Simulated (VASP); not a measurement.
# Si: how does this run end? (optical response with local fields)

Si, Fd-3m (no. 227), 2 atoms in the cell. PBE, dielectric function with local fields from the Dyson equation; PAW potentials Si_GW (PBE set).

INCAR.step1:
```
SYSTEM = Si
  EDIFF = 1E-8
  ENCUT = 250
  ISMEAR = 0
  KPAR = 4
  LASPH = .TRUE.
  LCHARG = .FALSE.
  LWAVE = .TRUE.
  PREC = Accurate
  SIGMA = 0.02
```

INCAR.step2, as INCAR.step1 but for:
```
- EDIFF = 1E-8
+ ALGO = Exact
+ EDIFF = 1E-7
+ ISTART = 1
+ NBANDS = 36
+ NEDOS = 2000
+ NELM = 1
```

INCAR.step3:
```
SYSTEM = Si
  ALGO = CHI
  CSHIFT = 0.3
  ENCUT = 250
  ENCUTGW = 100
  ISMEAR = 0
  ISTART = 1
  KPAR = 4
  LASPH = .TRUE.
  LCHARG = .FALSE.
  LRPA = .TRUE.
  LWAVE = .FALSE.
  NBANDS = 36
  NOMEGA = 80
  PREC = Accurate
  SIGMA = 0.02
```

KPOINTS:
```
Automatic mesh
0
Gamma
  6 6 6
  0 0 0
```

POSCAR:
```
Si
1.0
    0.0000000000      2.7218511865      2.7218511865
    2.7218511865      0.0000000000      2.7218511865
    2.7218511865      2.7218511865      0.0000000000
Si
2
Direct
    0.5000000000      0.5000000000      0.5000000000
    0.7500000000      0.7500000000      0.7500000000
```

Commands (each step's output is kept before the next begins):
```
cat potpaw_PBE.64/Si_GW/POTCAR > POTCAR
cp INCAR.step1 INCAR
mpirun -np 4 vasp_std > vasp.out
cp INCAR.step2 INCAR
mpirun -np 4 vasp_std > vasp.out
cp INCAR.step3 INCAR
mpirun -np 4 vasp_std > vasp.out
```

## Answer

The run ends normally, but its results are wrong: ε at zero frequency, electronic 1 in place of 15.26.

Cause: no orbital derivatives for the long-wave limit. LOPTICS writes the orbitals' derivatives to WAVEDER, and the response at long wavelengths is built from them.

Changes that mend it:
```
(step 2)
+ LOPTICS = True
```

The working inputs serve as the yardstick here. Their own meshes and cutoffs needn't be converged.

Timing: 3 timed runs behind this (inputs of 2 atoms) took 20 s to 11 min of wall time each, on 4 MPI ranks of Intel Xeon Platinum 8375C (Ice Lake). Of these: PBE relaxation, 11 min. The hosts were shared with other jobs.
